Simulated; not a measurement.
Here is a calculation.

The input input.yaml:

```yaml
crystal:
  lattice:
    - [-1.9169829227, 1.9169829227, 4.2924503537]
    - [1.9169829227, -1.9169829227, 4.2924503537]
    - [1.9169829227, 1.9169829227, -4.2924503537]
  atoms:
    - { symbol: Nb, position: [0.0, 0.0, 0.0] }
    - { symbol: Al, position: [0.25, 0.75, 0.5] }
    - { symbol: Al, position: [0.75, 0.25, 0.5] }
    - { symbol: Al, position: [0.5, 0.5, 0.0] }
kpoints:
  mp_grid: { grid: [10, 10, 10] }
  band_path:
    path:
      - [0.0, 0.0, 0.0]
      - [0.0, 0.0, 0.5]
      - [-0.0997231368, 0.0997231368, 0.5]
      - [-0.2998615684, 0.2998615684, 0.2998615684]
      - [0.0, 0.0, 0.0]
      - [0.5, 0.5, -0.5]
      - [0.2998615684, 0.7001384316, -0.2998615684]
      - [0.0, 0.5, 0.0]
    npoints: 6
scf:
  occupations: { method: fermi_dirac, width: 0.05 }
hamiltonian:
  xc: r2scan
  pseudopotentials: { kind: all_electron, lapw: { basis_error: 0.002 } }
output:
  forces: true
  stress: true
  eigenvalues: true
```

Potentials or basis: all-electron LAPW, scalar-relativistic.

Command:

```console
$ dft run input.yaml --threads 2 --pin off --max-ram 8192MiB --backend cpu --events-out ev --progress --plain --runs-dir out
```

(1) Predict the pressure.

(2) Predict the band gap along the path.

Answers

(1) -0.1 GPa.

(2) none (metal or under the smearing width).

Cost: the r2SCAN band structure behind this (4 atoms in its input) took 29 s on 2 threads of Arm Neoverse V1, with a peak memory of 0.59 GiB. The host was shared with other jobs. The program was a development build.
